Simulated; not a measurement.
# Vibrational response of MgSe at 12 GPa

Method: DFT LDA, scalar-relativistic, plane waves, PAW. Cutoff 420 eV, 8×8×8 k-points (Γ-centred), fixed occupations. No spin polarisation. Phonons by linear response, acoustic sum rule imposed.

The cell, relaxed at 12 GPa:
```
CELL_PARAMETERS angstrom
0.00000 2.77638 2.77638
2.77638 0.00000 2.77638
2.77638 2.77638 0.00000
ATOMIC_POSITIONS crystal
Mg 0.00000 0.00000 0.00000
Se 0.25000 0.25000 0.25000
```

Other phases may be more stable at this pressure.

Optical modes at Γ (transverse, no macroscopic field); i marks an imaginary frequency:
```json
{"frequency (THz)": "10.62", "degeneracy": "3", "IR intensity of the level ((D/Å)²/amu)": "11.51"}
```

All 3 optical modes at Γ are real: no displacement of atoms at fixed cell lowers the energy to second order. Strains and modes at other wave vectors aren't tested by this run.

- Electronic dielectric constant ε∞ (principal values): 4.85
- Static dielectric constant ε0 (principal values): 6.4
- Refractive index √ε∞, mean: 2.20
- Kohn–Sham gap on the mesh: 3.02 eV

Born effective charges (e):
```
       atom Z*xx Z*yy Z*zz mean
Mg (atom 1)   1.76   1.76   1.76   1.76
Se (atom 2)  -1.76  -1.76  -1.76  -1.76
```

This zinc-blende form isn't the usual stable structure of the compound at low pressure.

The LDA phonon run behind this took 1.8 min on one thread (processor not recorded). Launch command: `dft run input.yaml --threads 1 --pin off --max-ram 1228MiB --backend cpu --events-out ev --progress --plain --runs-dir out`. The program was a development build.
